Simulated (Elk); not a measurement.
# Cu in Elk: density of states with PBEsol

Aim: the density of states of Cu with PBEsol.

All numbers are computed with Elk 11.2.3 (patched build); they aren't measurements. Logs are shortened: lines on timing, memory, paths and dates and some standing lists are left out, and cuts for length are marked.

## Step 1: The cell of the first run

The cell holds a slab with vacuum, 5 atoms: a = 2.531 Å, b = 2.531 Å, c = 23.262 Å, α = 90.00°, β = 90.00°, γ = 120.00°.

## Step 2: Density of states, PBEsol (the (0 0 1) slab of Cu, cut from the database cell, not relaxed)

Input file elk.in:

```
tasks
  0
  10

xctype
  22

rgkmax
  8.0

gmaxvr
  14.0

lmaxapw
  9

lmaxo
  8

nrmtscf
  1.5

nempty
  8

epspot
  1e-06

epsengy
  1e-05

maxscl
  120

stype
  3

swidth
  0.001837466

tforce
  .true.

wplot
  200 100 1
  -0.6 0.5

sppath
  './'

avec
  4.78245089646 0.00000000000 0.00000000000
  -2.39122544819 4.14172396877 0.00000000000
  0.00000000000 0.00000000000 43.95845966289

atoms
  1
  'Cu.in'
  5
  0.0000000000 0.0000000000 0.3224168008   0.000 0.000 0.000
  0.3333333300 0.6666666600 0.4112084004   0.000 0.000 0.000
  0.0000000000 0.0000000000 0.5000000000   0.000 0.000 0.000
  0.6666666700 0.3333333400 0.5887915996   0.000 0.000 0.000
  0.0000000000 0.0000000000 0.6775831992   0.000 0.000 0.000

ngridk
  10 10 1
```

Input file Cu.in:

```
 'Cu'                                       : spsymb
 'copper'                                   : spname
  -29.0000                                  : spzn
   115837.2717                              : spmass
  0.371391E-06    2.2800    42.9740    500    : rminsp, rmt, rmaxsp, nrmt
  10                                        : nstsp
   1   0   1   2.00000  T                   : nsp, lsp, ksp, occsp, spcore
   2   0   1   2.00000  T
   2   1   1   2.00000  T
   2   1   2   4.00000  T
   3   0   1   2.00000  T
   3   1   1   2.00000  F
   3   1   2   4.00000  F
   3   2   2   4.00000  F
   3   2   3   6.00000  F
   4   0   1   1.00000  F
   1                                        : apword
    0.1500   0  F                           : apwe0, apwdm, apwve
   0                                        : nlx
   5                                        : nlorb
   0   2                                    : lorbl, lorbord
    0.1500   0  F                           : lorbe0, lorbdm, lorbve
    0.1500   1  F
   1   2                                    : lorbl, lorbord
    0.1500   0  F                           : lorbe0, lorbdm, lorbve
    0.1500   1  F
   2   2                                    : lorbl, lorbord
    0.1500   0  F                           : lorbe0, lorbdm, lorbve
    0.1500   1  F
   1   2                                    : lorbl, lorbord
    0.1500   0  F                           : lorbe0, lorbdm, lorbve
   -2.6152   0  T
   2   2                                    : lorbl, lorbord
    0.1500   0  F                           : lorbe0, lorbdm, lorbve
   -0.1918   0  T
```

Potentials or basis: APW+lo.

The run is started by

```bash
> OMP_NUM_THREADS=8 elk
```

INFO.OUT:

```text
┌─────────────────────────┐
│ Elk code version 11.2.3 │
└─────────────────────────┘

All units are atomic (Hartree, Bohr, etc.)

┌─────────────────────────────────────────────────┐
│ Ground-state run starting from atomic densities │
└─────────────────────────────────────────────────┘

Lattice vectors :
   4.782450896       0.000000000       0.000000000
  -2.391225448       4.141723969       0.000000000
   0.000000000       0.000000000       43.95845966

Reciprocal lattice vectors :
   1.313800276      0.7585229429      -0.000000000
   0.000000000       1.517045886       0.000000000
   0.000000000      -0.000000000      0.1429346104

Unit cell volume      :    870.7112123
Brillouin zone volume :   0.2848823007

Muffin-tin inner radius fraction :   0.1000000000E-01

Nuclei treated as point charges

Species : 1 (Cu)
 parameters loaded from : Cu.in
 name : copper
 nuclear charge    :   -29.00000000
 electronic charge :    29.00000000
 atomic mass :    115837.2717
 muffin-tin radius :    2.280000000
 number of radial points in muffin-tin :    749
 inner part over the whole radius :   0.9960004529E-02
 number on inner part of muffin-tin    :    534
 approximate nuclear radius :   0.7406004541E-04
 number of mesh points to nuclear radius :    267
 atomic positions (lattice), magnetic fields (Cartesian) :
  1 :   0.00000000  0.00000000  0.32241680    0.00000000  0.00000000  0.00000000
  2 :   0.33333333 -0.33333334  0.41120840    0.00000000  0.00000000  0.00000000
  3 :   0.00000000  0.00000000  0.50000000    0.00000000  0.00000000  0.00000000
  4 :  -0.33333333  0.33333334 -0.41120840    0.00000000  0.00000000  0.00000000
  5 :   0.00000000  0.00000000 -0.32241680    0.00000000  0.00000000  0.00000000

Total number of atoms per unit cell :    5
Total muffin-tin volume :    248.2350798
 ratio of muffin-tin to unit cell volume :   0.2850946173

Spin treatment :
 spin-unpolarised

Number of Bravais lattice symmetries :   24
Number of crystal symmetries         :   12
Crystal has inversion symmetry
Real symmetric eigensolver will be used

k-point grid :     10    10     1
k-point offset :    0.000000000       0.000000000       0.000000000
k-point set is reduced with full crystal symmetry group
Total number of k-points :       14

Muffin-tin radius times maximum |G+k| :    8.000000000
 using average radius
Maximum |G+k| for APW functions       :    3.508771930
Maximum (1/2)|G+k|²                   :    6.155740228
Maximum |G| for potential and density :    14.00000000
Constant for pseudocharge density :    8
 order of it for each species :   15
 order of it for pair densities of each species (exact exchange by exxq0 0: 17) :   13
Radial integration step length :    1

G-vector grid sizes :     24    24   196
Number of G-vectors :    40551

Maximum angular momentum used for
 APW functions            :    9
 outer part of muffin-tin :    8
 inner part of muffin-tin :    2

Total nuclear charge    :   -145.0000000
Total core charge       :    60.00000000
Total valence charge    :    85.00000000
Total excess charge     :    0.000000000
Total electronic charge :    145.0000000

Effective Wigner radius, rₛ :    1.127558739

Number of empty states         :     40
Total number of valence states :     83
Total number of core states    :     60

Third-order local-orbitals added for an l without core states : T
Total number of local-orbitals :    110

Exchange-correlation functional :     22     0     0
 PBEsol, Phys. Rev. Lett. 100, 136406 (2008)
 gradient requirement :    1
 generalised gradient approximation (GGA)
[... 18 lines left out ...]

Energies :
 Fermi                       :    -0.38758737354037E-02
 sum of occupied eigenvalues :     -4765.3054698774
 electron kinetic            :      8368.3869085801
 core electron kinetic       :      7485.0759191647
 Coulomb                     :     -16308.237648288
 Coulomb potential           :     -12773.979099163
 nuclear-nuclear             :      6370.9069349451
 electron-nuclear            :     -32607.381857796
 Madelung                    :     -9921.2480987067
 xc potential                :     -359.71327929467
 exchange                    :     -319.69353059964
 correlation                 :     -7.9273925581392
 electron entropic           :    -0.86073681804785E-03
 total energy                :     -8267.4725236026

Density of states at Fermi energy :    77.60925442
 (states/Hartree/unit cell)

Estimated indirect band gap :   0.1815552670E-02
 from k-point 4 to k-point 2
Estimated direct band gap   :   0.8535906617E-02
 at k-point 10

Charges :
 core                        :    60.00000000
 valence                     :    85.00000000
 interstitial                :    6.107511237
 muffin-tins (core leakage)
  species : 1 (Cu)
   atom 1                    :    27.68810888     (  0.3468120756E-03)
   atom 2                    :    27.83844375     (  0.3539571351E-03)
   atom 3                    :    27.83938351     (  0.3540174665E-03)
   atom 4                    :    27.83844375     (  0.3539571351E-03)
   atom 5                    :    27.68810888     (  0.3468120756E-03)
 total in muffin-tins        :    138.8924888
 total calculated charge     :    144.9971197
 total charge                :    145.0000000
 error                       :   0.2880333988E-02

┌─────────────────┐
│ Loop number : 2 │
└─────────────────┘

Energies :
 Fermi                       :    -0.62423796636498E-02
 sum of occupied eigenvalues :     -4765.9212078386
 electron kinetic            :      8371.0533983463
 core electron kinetic       :      7485.7917201262
 Coulomb                     :     -16310.252764127
 Coulomb potential           :     -12771.460531743
 nuclear-nuclear             :      6370.9069349451
 electron-nuclear            :     -32613.929935449
 Madelung                    :     -9924.5224982555
 xc potential                :     -365.51407444140
 exchange                    :     -319.87449907974
 correlation                 :     -7.9289246439994
 electron entropic           :    -0.86527948562137E-03
 total energy                :     -8267.0036547842

Density of states at Fermi energy :    78.48499541
 (states/Hartree/unit cell)

Estimated indirect band gap :   0.2315826914E-02
 from k-point 4 to k-point 2
Estimated direct band gap   :   0.8759082585E-02
 at k-point 10

Charges :
 core                        :    60.00000000
 valence                     :    85.00000000
 interstitial                :    6.045570200
 muffin-tins (core leakage)
  species : 1 (Cu)
   atom 1                    :    27.70264165     (  0.3451233321E-03)
   atom 2                    :    27.84914469     (  0.3522128306E-03)
   atom 3                    :    27.85085711     (  0.3522485267E-03)
   atom 4                    :    27.84914469     (  0.3522128306E-03)
   atom 5                    :    27.70264165     (  0.3451233321E-03)
 total in muffin-tins        :    138.9544298
 total calculated charge     :    144.9971308
 total charge                :    145.0000000
 error                       :   0.2869166030E-02

RMS change in Kohn-Sham potential (target) :   0.4333044389     (  0.1000000000E-05)
Absolute change in total energy (target)   :   0.4688688185     (  0.1000000000E-04)

[... 19 loops left out; their totals and residuals stand in TOTENERGY.OUT and RMSDVS.OUT ...]

┌──────────────────┐
│ Loop number : 22 │
└──────────────────┘

Energies :
 Fermi                       :     0.17011102687581E-01
 sum of occupied eigenvalues :     -4766.8192513856
 electron kinetic            :      8408.7890086114
 core electron kinetic       :      7485.1689461780
 Coulomb                     :     -16345.904828545
 Coulomb potential           :     -12741.312021024
 nuclear-nuclear             :      6370.9069349451
 electron-nuclear            :     -32715.384195512
 Madelung                    :     -9975.2488180332
 xc potential                :     -434.29623897273
 exchange                    :     -323.35038077550
 correlation                 :     -7.9564830926342
 electron entropic           :    -0.49572637442725E-03
 total energy                :     -8268.4231795284

Density of states at Fermi energy :    42.80133390
 (states/Hartree/unit cell)

Estimated indirect band gap :   0.9430073255E-02
 from k-point 4 to k-point 10
Estimated direct band gap   :   0.1287161555E-01
 at k-point 12

Charges :
 core                        :    60.00000000
 valence                     :    85.00000000
 interstitial                :    4.896520373
 muffin-tins (core leakage)
  species : 1 (Cu)
   atom 1                    :    27.96369380     (  0.3129202272E-03)
   atom 2                    :    28.05734690     (  0.3151139099E-03)
   atom 3                    :    28.06139822     (  0.3145672336E-03)
   atom 4                    :    28.05734690     (  0.3151139099E-03)
   atom 5                    :    27.96369380     (  0.3129202272E-03)
 total in muffin-tins        :    140.1034796
 total calculated charge     :    144.9973792
 total charge                :    145.0000000
 error                       :   0.2620800271E-02

RMS change in Kohn-Sham potential (target) :   0.3357087140E-06 (  0.1000000000E-05)
Absolute change in total energy (target)   :   0.9665516700E-05 (  0.1000000000E-04)

Convergence targets achieved

┌──────────────────┐
│ Loop number : 23 │
└──────────────────┘

Energies :
 Fermi                       :     0.17010972004239E-01
 sum of occupied eigenvalues :     -4766.8192697109
 electron kinetic            :      8408.7890072599
 core electron kinetic       :      7485.1689403876
 Coulomb                     :     -16345.904833710
 Coulomb potential           :     -12741.312014446
 nuclear-nuclear             :      6370.9069349451
 electron-nuclear            :     -32715.384212485
 Madelung                    :     -9975.2488264871
 xc potential                :     -434.29626252439
 exchange                    :     -323.35038143248
 correlation                 :     -7.9564831023596
 electron entropic           :    -0.49572632556190E-03
 total energy                :     -8268.4231867115

Density of states at Fermi energy :    42.80132571
 (states/Hartree/unit cell)

Estimated indirect band gap :   0.9430064631E-02
 from k-point 4 to k-point 10
Estimated direct band gap   :   0.1287160282E-01
 at k-point 12

Charges :
 core                        :    60.00000000
 valence                     :    85.00000000
 interstitial                :    4.896520162
 muffin-tins (core leakage)
  species : 1 (Cu)
   atom 1                    :    27.96369393     (  0.3129202112E-03)
   atom 2                    :    28.05734706     (  0.3151139010E-03)
   atom 3                    :    28.06139787     (  0.3145672477E-03)
   atom 4                    :    28.05734706     (  0.3151139010E-03)
   atom 5                    :    27.96369393     (  0.3129202112E-03)
 total in muffin-tins        :    140.1034798
 total calculated charge     :    144.9973792
 total charge                :    145.0000000
 error                       :   0.2620800219E-02

┌──────────────────────────────┐
│ Self-consistent loop stopped │
└──────────────────────────────┘

Warning : core states of species 1 leak from the muffin-tin :   0.3151139010E-03

Wrote STATE.OUT

Warning : forces can be off the total's slope at a low rgkmax or by a GGA

Forces :
 species :    1 (Cu)
  atom :    1
   Hellmann-Feynman          :     0.00000000    0.00000000    0.24511015
   IBS                       :     0.00000000   -0.00000000   -0.24472463
   total force               :     0.00000000   -0.00000000    0.00038552
   total magnitude           :     0.00038552
  atom :    2
   Hellmann-Feynman          :     0.00000000   -0.00000000    0.08383716
   IBS                       :    -0.00000000    0.00000000   -0.08307698
   total force               :    -0.00000000    0.00000000    0.00076018
   total magnitude           :     0.00076018
  atom :    3
   Hellmann-Feynman          :    -0.00000000    0.00000000    0.00000000
   IBS                       :     0.00000000    0.00000000    0.00000000
   total force               :     0.00000000    0.00000000    0.00000000
   total magnitude           :     0.00000000
  atom :    4
   Hellmann-Feynman          :    -0.00000000   -0.00000000   -0.08383716
   IBS                       :     0.00000000    0.00000000    0.08307698
   total force               :    -0.00000000    0.00000000   -0.00076018
   total magnitude           :     0.00076018
  atom :    5
   Hellmann-Feynman          :     0.00000000    0.00000000   -0.24511015
   IBS                       :    -0.00000000   -0.00000000    0.24472463
   total force               :    -0.00000000    0.00000000   -0.00038552
   total magnitude           :     0.00038552
```

Run time: 30 s. Hardware: 8 threads of Arm Neoverse V2, shared host; peak memory 0.55 GiB.

Results:

- Free energy: -224995.2570 eV
- Largest force: 0.039 eV/Å
- Band gap on the k mesh: none (metal or under the smearing width)
- Density of states at the Fermi level: 1.57 states/eV per cell

Forces on the atoms (eV/Å):
```
Cu   0.000  0.000  0.020
Cu   0.000  0.000  0.039
Cu   0.000  0.000  0.000
Cu   0.000  0.000 -0.039
Cu   0.000  0.000 -0.020
```

Levels at points of the mesh, in eV from the Fermi level:
```
           k point  band 41  band 42  band 43  band 44  band 45  band 46
(0.00, 0.00, 0.00)    -1.63    -1.63    -1.55    -1.55    -1.00    -0.34
(0.50, 0.00, 0.00)    -0.16     0.47     0.75     1.49     1.64     4.84
```

States per cell in windows of 1 eV (zero at the Fermi level; states under -8 eV left out):
```
from (eV)  total  Cu3_d  Cu2_d  Cu4_d  Cu1_d  Cu5_d  Cu2_p
     -8.0   0.55   0.01   0.00   0.00   0.00   0.00   0.01
     -7.0   0.93   0.03   0.02   0.02   0.01   0.01   0.03
     -6.0   1.69   0.15   0.16   0.16   0.07   0.07   0.04
     -5.0   6.86   1.18   1.31   1.31   0.57   0.57   0.07
     -4.0  12.31   2.28   2.35   2.35   1.87   1.87   0.11
     -3.0  15.77   2.62   2.45   2.45   3.45   3.45   0.07
     -2.0  14.56   2.62   2.65   2.65   2.99   2.99   0.02
     -1.0   1.94   0.26   0.22   0.22   0.21   0.21   0.05
      0.0   1.53   0.13   0.12   0.12   0.11   0.11   0.06
      1.0   1.61   0.11   0.10   0.10   0.09   0.09   0.08
      2.0   1.51   0.07   0.09   0.09   0.07   0.07   0.09
      3.0   0.80   0.04   0.04   0.04   0.04   0.04   0.05
      4.0   0.84   0.04   0.03   0.03   0.03   0.03   0.04
      5.0   2.50   0.11   0.08   0.08   0.09   0.09   0.07
      6.0   2.08   0.07   0.06   0.06   0.07   0.07   0.08
      7.0   2.88   0.07   0.08   0.08   0.07   0.07   0.08
```

Caveat: with lmaxo under 10 this program's forces and energies of distorted or low-symmetry cells aren't converged; forces at this basis size can be off by some per cent; some core charge leaks from the spheres.
